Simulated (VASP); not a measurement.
# SnS (F-43m) in VASP: further runs, part 2 of 2

VASP 6.6.1.

## Step 3: Single point, PBEsol, spin-orbit coupling, no magnetisation

INCAR reads:

```
PREC = Accurate
ENCUT = 460
EDIFF = 1E-7
ISMEAR = 0
SIGMA = 0.02
LREAL = F
LASPH = T
NELM = 100
ALGO = Normal
ISIF = 2
LWAVE = F
LCHARG = F
MAGMOM = 0 0 0 0 0 0
LORBIT = 11
LSORBIT = T
GGA_COMPAT = F
GGA = PS
NBANDS = 36
```

KPOINTS reads:

```
Automatic mesh
0
Gamma
  7 7 7
```

POSCAR reads:

```
SnS
1.0
    0.0000000000      3.2651420000      3.2651420000
    3.2651420000      0.0000000000      3.2651420000
    3.2651420000      3.2651420000      0.0000000000
Sn S
1 1
Direct
    0.0000000000      0.0000000000      0.0000000000
    0.2500000000      0.2500000000      0.2500000000
```

Potentials or basis: VASP PAW PBE potentials, release 64 (Sn_d, S).

Started as:

```
cat potpaw_PBE.64/Sn_d/POTCAR potpaw_PBE.64/S/POTCAR > POTCAR
mpirun -np 1 vasp_ncl > vasp.out
```

OUTCAR:

```text
PREC = Accurate
   ENCUT = 460
   EDIFF = 1E-7
   ISMEAR = 0
   LREAL = F
   LASPH = T
   NELM = 100
   ISIF = 2
   LORBIT = 11
   LSORBIT = T
   GGA = PS

 Found     30 irreducible k-points:

 Following reciprocal coordinates:
            Coordinates               Weight
  0.000000  0.000000  0.000000      1.000000
  0.142857  0.000000  0.000000      4.000000
 -0.142857  0.000000  0.000000      4.000000
  0.285714  0.000000  0.000000      4.000000
 -0.285714  0.000000  0.000000      4.000000
  0.428571  0.000000  0.000000      4.000000
   k-points           NKPTS =     30   k-points in BZ     NKDIM =     30   number of bands    NBANDS=     36
   number of dos      NEDOS =    301   number of ions     NIONS =      2
   total plane-waves  NPLWV =  32768
   dimension x,y,z NGX =    32 NGY =   32 NGZ =   32
   dimension x,y,z NGXF=    64 NGYF=   64 NGZF=   64
   ions per type =               1   1
   NGX,Y,Z   is equivalent  to a cutoff of  11.52, 11.52, 11.52 a.u.
   NGXF,Y,Z  is equivalent  to a cutoff of  23.04, 23.04, 23.04 a.u.
 SYSTEM =  unknown system
   PREC   = accura    normal or accurate (medium, high low for compatibility)
   ISTART =      0    job   : 0-new  1-cont  2-samecut
   ICHARG =      2    charge: 1-file 2-atom 10-const
   ISPIN  =      1    spin polarized calculation?
   LNONCOLLINEAR =      T non collinear calculations
   LSORBIT =      T    spin-orbit coupling
   LASPH  =      T    aspherical Exc in radial PAW
   ENCUT  =  460.0 eV  33.81 Ry    5.81 a.u.   8.08  8.08  8.08*2*pi/ulx,y,z
   NELM   =    100;   NELMIN=  2; NELMDL= -5     # of ELM steps
   EDIFF  = 0.1E-06   stopping-criterion for ELM
   LREAL  =      F    real-space projection
   EDIFFG = 0.1E-05   stopping-criterion for IOM
   NSW    =      0    number of steps for IOM
   IBRION =     -1    ionic relax: 0-MD 1-quasi-New 2-CG
   NFREE  =      0    steps in history (QN), initial steepest desc. (CG)
   ISIF   =      2    stress and relaxation
   ISYM   =      2    0-nonsym 1-usesym 2-fastsym
   POTIM  = 0.5000    time-step for ionic-motion
   TEBEG  =    0.0;   TEEND  =   0.0 temperature during run
   PSTRESS=    0.0 pullay stress
   NELECT =      20.0000    total number of electrons
   NUPDOWN=      -1.0000    fix difference up-down
[... 285 lines left out ...]
 -----------------------------------------------------------------------------------
    total drift:                                0.000000      0.000000      0.000000

  FREE ENERGIE OF THE ION-ELECTRON SYSTEM (eV)
  ---------------------------------------------------
  free  energy   TOTEN  =        -8.8699584397 eV

  energy  without entropy=       -8.8699584397  energy(sigma->0) =       -8.86995844

 Spin-Orbit-Coupling matrix elements

 Ion:    1  E_soc:     -0.0819123
 l=   1
     0.0000000    -0.0075109    -0.0075109
    -0.0075109     0.0000000    -0.0075109
    -0.0075109    -0.0075109     0.0000000
 l=   2
     0.0000000    -0.0012390     0.0000000    -0.0012390    -0.0049022
    -0.0012390     0.0000000    -0.0036766    -0.0012390    -0.0012255
     0.0000000    -0.0036766     0.0000000    -0.0036766     0.0000000
    -0.0012390    -0.0012390    -0.0036766     0.0000000    -0.0012255
    -0.0049022    -0.0012255     0.0000000    -0.0012255     0.0000000
 l=   3
     0.0000000     0.0000000     0.0000000     0.0000000     0.0000000     0.0000000     0.0000000
     0.0000000     0.0000000     0.0000000     0.0000000     0.0000000     0.0000000     0.0000000
     0.0000000     0.0000000     0.0000000     0.0000000     0.0000000     0.0000000     0.0000000
     0.0000000     0.0000000     0.0000000     0.0000000     0.0000000     0.0000000     0.0000000
     0.0000000     0.0000000     0.0000000     0.0000000     0.0000000     0.0000000     0.0000000
     0.0000000     0.0000000     0.0000000     0.0000000     0.0000000     0.0000000     0.0000000
     0.0000000     0.0000000     0.0000000     0.0000000     0.0000000     0.0000000     0.0000000

 Ion:    2  E_soc:     -0.0032529
 l=   1
     0.0000000    -0.0005422    -0.0005422
    -0.0005422     0.0000000    -0.0005422
    -0.0005422    -0.0005422     0.0000000
 l=   2
     0.0000000     0.0000000     0.0000000     0.0000000     0.0000000
     0.0000000     0.0000000     0.0000000     0.0000000     0.0000000
     0.0000000     0.0000000     0.0000000     0.0000000     0.0000000
     0.0000000     0.0000000     0.0000000     0.0000000     0.0000000
     0.0000000     0.0000000     0.0000000     0.0000000     0.0000000
 l=   3
     0.0000000     0.0000000     0.0000000     0.0000000     0.0000000     0.0000000     0.0000000
     0.0000000     0.0000000     0.0000000     0.0000000     0.0000000     0.0000000     0.0000000
     0.0000000     0.0000000     0.0000000     0.0000000     0.0000000     0.0000000     0.0000000
     0.0000000     0.0000000     0.0000000     0.0000000     0.0000000     0.0000000     0.0000000
     0.0000000     0.0000000     0.0000000     0.0000000     0.0000000     0.0000000     0.0000000
     0.0000000     0.0000000     0.0000000     0.0000000     0.0000000     0.0000000     0.0000000
     0.0000000     0.0000000     0.0000000     0.0000000     0.0000000     0.0000000     0.0000000

 total charge

# of ion       s       p       d       tot
------------------------------------------
    1        1.414   0.632   9.975  12.021
    2        1.365   2.275   0.000   3.639
--------------------------------------------------
tot          2.778   2.907   9.975  15.660

 magnetization (x)

# of ion       s       p       d       tot
------------------------------------------
    1        0.000   0.000   0.000   0.000
    2        0.000  -0.000   0.000  -0.000
--------------------------------------------------
tot          0.000  -0.000   0.000   0.000

 magnetization (y)

# of ion       s       p       d       tot
------------------------------------------
    1       -0.000   0.000   0.000  -0.000
    2        0.000  -0.000   0.000  -0.000
--------------------------------------------------
tot         -0.000  -0.000   0.000  -0.000

 magnetization (z)

# of ion       s       p       d       tot
------------------------------------------
    1       -0.000   0.000   0.000  -0.000
    2        0.000  -0.000   0.000  -0.000
--------------------------------------------------
tot         -0.000  -0.000   0.000  -0.000
```

OSZICAR:

```text
N       E                     dE             d eps       ncg     rms          rms(c)
DAV:   1     0.177613404495E+03    0.17761E+03   -0.83577E+03  2252   0.119E+03
DAV:   2     0.193867236175E+02   -0.15823E+03   -0.14943E+03  2192   0.363E+02
DAV:   3    -0.786145987042E+01   -0.27248E+02   -0.26472E+02  2488   0.129E+02
DAV:   4    -0.931825666871E+01   -0.14568E+01   -0.14504E+01  2616   0.328E+01
DAV:   5    -0.936427503291E+01   -0.46018E-01   -0.46008E-01  3036   0.582E+00    0.563E+00
DAV:   6    -0.886916872814E+01    0.49511E+00   -0.10162E+00  3036   0.603E+00    0.361E+00
DAV:   7    -0.887102581654E+01   -0.18571E-02   -0.14110E-01  2364   0.167E+00    0.207E+00
DAV:   8    -0.887017189664E+01    0.85392E-03   -0.18948E-02  2668   0.112E+00    0.309E-01
DAV:   9    -0.886931100998E+01    0.86089E-03   -0.35271E-03  2896   0.431E-01    0.159E-01
DAV:  10    -0.886959702443E+01   -0.28601E-03   -0.68729E-04  2612   0.129E-01    0.782E-02
DAV:  11    -0.886994831891E+01   -0.35129E-03   -0.38963E-04  2344   0.888E-02    0.240E-02
DAV:  12    -0.886995396349E+01   -0.56446E-05   -0.30351E-05  2480   0.314E-02    0.566E-03
DAV:  13    -0.886995695461E+01   -0.29911E-05   -0.46535E-06  2400   0.164E-02    0.433E-03
DAV:  14    -0.886995845139E+01   -0.14968E-05   -0.24017E-06  2396   0.830E-03    0.178E-03
DAV:  15    -0.886995843970E+01    0.11697E-07   -0.11364E-07  2364   0.315E-03
   1 F= -.88699584E+01 E0= -.88699584E+01  d E =-.246890E-22  mag=     0.0000     0.0000     0.0000
```

stdout:

```text
POSCAR found type information on POSCAR SnS
 POSCAR found :  2 types and       2 ions
 scaLAPACK will be used
 -----------------------------------------------------------------------------
|                                                                             |
|                                                                             |
|     You enforced a specific xc type in the INCAR file but a different       |
|     I HOPE YOU KNOW WHAT YOU ARE DOING!                                     |
|                                                                             |
 -----------------------------------------------------------------------------

 LDA part: xc-table for (Slater+PW92), standard interpolation
 POSCAR, INCAR and KPOINTS ok, starting setup
 FFT: planning ... GRIDC
 FFT: planning ... GRID_SOFT
 FFT: planning ... GRID
 WAVECAR not read
 entering main loop
```

The run converged, but some of its settings lie outside the range that counts as converged, so its numbers aren't taken as properties of the crystal.

What came out:

| Item | Value |
| --- | --- |
| Free energy | -8.8700 eV |
| Pressure | -1.8 GPa |
| Valence electrons inside the program's atomic spheres | Sn 12.02; S 3.64 |

Caveat: the PAW data sets were made with another functional, which shifts forces and pressure a little.

## Step 4: Single point, PBEsol, spin-orbit coupling, no magnetisation

INCAR: that of step 3 with these lines changed.

```diff
@@ -1,3 +1,3 @@
 PREC = Accurate
-ENCUT = 460
+ENCUT = 520
 EDIFF = 1E-7
```

KPOINTS is that of step 3.

POSCAR is that of step 3.

Potentials or basis: VASP PAW PBE potentials, release 64 (Sn_d, S).

Started as:

```
cat potpaw_PBE.64/Sn_d/POTCAR potpaw_PBE.64/S/POTCAR > POTCAR
mpirun -np 1 vasp_ncl > vasp.out
```

OUTCAR:

```text
PREC = Accurate
   ENCUT = 520
   EDIFF = 1E-7
   ISMEAR = 0
   LREAL = F
   LASPH = T
   NELM = 100
   ISIF = 2
   LORBIT = 11
   LSORBIT = T
   GGA = PS

 Found     30 irreducible k-points:

 Following reciprocal coordinates:
            Coordinates               Weight
  0.000000  0.000000  0.000000      1.000000
  0.142857  0.000000  0.000000      4.000000
 -0.142857  0.000000  0.000000      4.000000
  0.285714  0.000000  0.000000      4.000000
 -0.285714  0.000000  0.000000      4.000000
  0.428571  0.000000  0.000000      4.000000
   k-points           NKPTS =     30   k-points in BZ     NKDIM =     30   number of bands    NBANDS=     36
   number of dos      NEDOS =    301   number of ions     NIONS =      2
   total plane-waves  NPLWV =  46656
   dimension x,y,z NGX =    36 NGY =   36 NGZ =   36
   dimension x,y,z NGXF=    72 NGYF=   72 NGZF=   72
   ions per type =               1   1
   NGX,Y,Z   is equivalent  to a cutoff of  12.96, 12.96, 12.96 a.u.
   NGXF,Y,Z  is equivalent  to a cutoff of  25.92, 25.92, 25.92 a.u.
 SYSTEM =  unknown system
   PREC   = accura    normal or accurate (medium, high low for compatibility)
   ISTART =      0    job   : 0-new  1-cont  2-samecut
   ICHARG =      2    charge: 1-file 2-atom 10-const
   ISPIN  =      1    spin polarized calculation?
   LNONCOLLINEAR =      T non collinear calculations
   LSORBIT =      T    spin-orbit coupling
   LASPH  =      T    aspherical Exc in radial PAW
   ENCUT  =  520.0 eV  38.22 Ry    6.18 a.u.   8.59  8.59  8.59*2*pi/ulx,y,z
   NELM   =    100;   NELMIN=  2; NELMDL= -5     # of ELM steps
   EDIFF  = 0.1E-06   stopping-criterion for ELM
   LREAL  =      F    real-space projection
   EDIFFG = 0.1E-05   stopping-criterion for IOM
   NSW    =      0    number of steps for IOM
   IBRION =     -1    ionic relax: 0-MD 1-quasi-New 2-CG
   NFREE  =      0    steps in history (QN), initial steepest desc. (CG)
   ISIF   =      2    stress and relaxation
   ISYM   =      2    0-nonsym 1-usesym 2-fastsym
   POTIM  = 0.5000    time-step for ionic-motion
   TEBEG  =    0.0;   TEEND  =   0.0 temperature during run
   PSTRESS=    0.0 pullay stress
   NELECT =      20.0000    total number of electrons
   NUPDOWN=      -1.0000    fix difference up-down
[... 285 lines left out ...]
 -----------------------------------------------------------------------------------
    total drift:                               -0.000000     -0.000000     -0.000000

  FREE ENERGIE OF THE ION-ELECTRON SYSTEM (eV)
  ---------------------------------------------------
  free  energy   TOTEN  =        -8.8700906468 eV

  energy  without entropy=       -8.8700906468  energy(sigma->0) =       -8.87009065

 Spin-Orbit-Coupling matrix elements

 Ion:    1  E_soc:     -0.0819155
 l=   1
     0.0000000    -0.0075114    -0.0075114
    -0.0075114     0.0000000    -0.0075114
    -0.0075114    -0.0075114     0.0000000
 l=   2
     0.0000000    -0.0012390     0.0000000    -0.0012390    -0.0049022
    -0.0012390     0.0000000    -0.0036767    -0.0012390    -0.0012256
     0.0000000    -0.0036767     0.0000000    -0.0036767     0.0000000
    -0.0012390    -0.0012390    -0.0036767     0.0000000    -0.0012256
    -0.0049022    -0.0012256     0.0000000    -0.0012256     0.0000000
 l=   3
     0.0000000     0.0000000     0.0000000     0.0000000     0.0000000     0.0000000     0.0000000
     0.0000000     0.0000000     0.0000000     0.0000000     0.0000000     0.0000000     0.0000000
     0.0000000     0.0000000     0.0000000     0.0000000     0.0000000     0.0000000     0.0000000
     0.0000000     0.0000000     0.0000000     0.0000000     0.0000000     0.0000000     0.0000000
     0.0000000     0.0000000     0.0000000     0.0000000     0.0000000     0.0000000     0.0000000
     0.0000000     0.0000000     0.0000000     0.0000000     0.0000000     0.0000000     0.0000000
     0.0000000     0.0000000     0.0000000     0.0000000     0.0000000     0.0000000     0.0000000

 Ion:    2  E_soc:     -0.0032531
 l=   1
     0.0000000    -0.0005422    -0.0005422
    -0.0005422     0.0000000    -0.0005422
    -0.0005422    -0.0005422     0.0000000
 l=   2
     0.0000000     0.0000000     0.0000000     0.0000000     0.0000000
     0.0000000     0.0000000     0.0000000     0.0000000     0.0000000
     0.0000000     0.0000000     0.0000000     0.0000000     0.0000000
     0.0000000     0.0000000     0.0000000     0.0000000     0.0000000
     0.0000000     0.0000000     0.0000000     0.0000000     0.0000000
 l=   3
     0.0000000     0.0000000     0.0000000     0.0000000     0.0000000     0.0000000     0.0000000
     0.0000000     0.0000000     0.0000000     0.0000000     0.0000000     0.0000000     0.0000000
     0.0000000     0.0000000     0.0000000     0.0000000     0.0000000     0.0000000     0.0000000
     0.0000000     0.0000000     0.0000000     0.0000000     0.0000000     0.0000000     0.0000000
     0.0000000     0.0000000     0.0000000     0.0000000     0.0000000     0.0000000     0.0000000
     0.0000000     0.0000000     0.0000000     0.0000000     0.0000000     0.0000000     0.0000000
     0.0000000     0.0000000     0.0000000     0.0000000     0.0000000     0.0000000     0.0000000

 total charge

# of ion       s       p       d       tot
------------------------------------------
    1        1.414   0.632   9.975  12.021
    2        1.364   2.275   0.000   3.639
--------------------------------------------------
tot          2.778   2.907   9.975  15.660

 magnetization (x)

# of ion       s       p       d       tot
------------------------------------------
    1       -0.000  -0.000   0.000  -0.000
    2       -0.000   0.000   0.000   0.000
--------------------------------------------------
tot         -0.000   0.000   0.000   0.000

 magnetization (y)

# of ion       s       p       d       tot
------------------------------------------
    1        0.000  -0.000   0.000  -0.000
    2        0.000  -0.000   0.000  -0.000
--------------------------------------------------
tot          0.000  -0.000   0.000  -0.000

 magnetization (z)

# of ion       s       p       d       tot
------------------------------------------
    1       -0.000   0.000   0.000  -0.000
    2        0.000  -0.000   0.000  -0.000
--------------------------------------------------
tot         -0.000  -0.000   0.000  -0.000
```

OSZICAR:

```text
N       E                     dE             d eps       ncg     rms          rms(c)
DAV:   1     0.186284239992E+03    0.18628E+03   -0.89313E+03  2316   0.128E+03
DAV:   2     0.213872281666E+02   -0.16490E+03   -0.15564E+03  2184   0.397E+02
DAV:   3    -0.774721319646E+01   -0.29134E+02   -0.28369E+02  2540   0.134E+02
DAV:   4    -0.931562825190E+01   -0.15684E+01   -0.15630E+01  2592   0.346E+01
DAV:   5    -0.936414196768E+01   -0.48514E-01   -0.48505E-01  2936   0.607E+00    0.565E+00
DAV:   6    -0.886928597298E+01    0.49486E+00   -0.10182E+00  3048   0.598E+00    0.361E+00
DAV:   7    -0.887112245675E+01   -0.18365E-02   -0.14127E-01  2388   0.169E+00    0.206E+00
DAV:   8    -0.887026835789E+01    0.85410E-03   -0.18682E-02  2676   0.111E+00    0.304E-01
DAV:   9    -0.886944141850E+01    0.82694E-03   -0.34695E-03  2916   0.425E-01    0.158E-01
DAV:  10    -0.886973016796E+01   -0.28875E-03   -0.67551E-04  2652   0.127E-01    0.786E-02
DAV:  11    -0.887008020233E+01   -0.35003E-03   -0.39001E-04  2340   0.907E-02    0.229E-02
DAV:  12    -0.887008615604E+01   -0.59537E-05   -0.29588E-05  2484   0.305E-02    0.551E-03
DAV:  13    -0.887008912914E+01   -0.29731E-05   -0.44260E-06  2380   0.159E-02    0.437E-03
DAV:  14    -0.887009065814E+01   -0.15290E-05   -0.24842E-06  2428   0.852E-03    0.180E-03
DAV:  15    -0.887009064683E+01    0.11320E-07   -0.11984E-07  2400   0.318E-03
   1 F= -.88700906E+01 E0= -.88700906E+01  d E =-.166367E-22  mag=    -0.0000    -0.0000     0.0000
```

The run converged, but some of its settings lie outside the range that counts as converged, so its numbers aren't taken as properties of the crystal.

Results:

```yaml
Free_energy: -8.8701 eV
Pressure: -1.8 GPa
Valence_electrons_inside_the_program's_atomic_spheres: Sn 12.02; S 3.64
```

Caveat: the PAW data sets were made with another functional, which shifts forces and pressure a little.
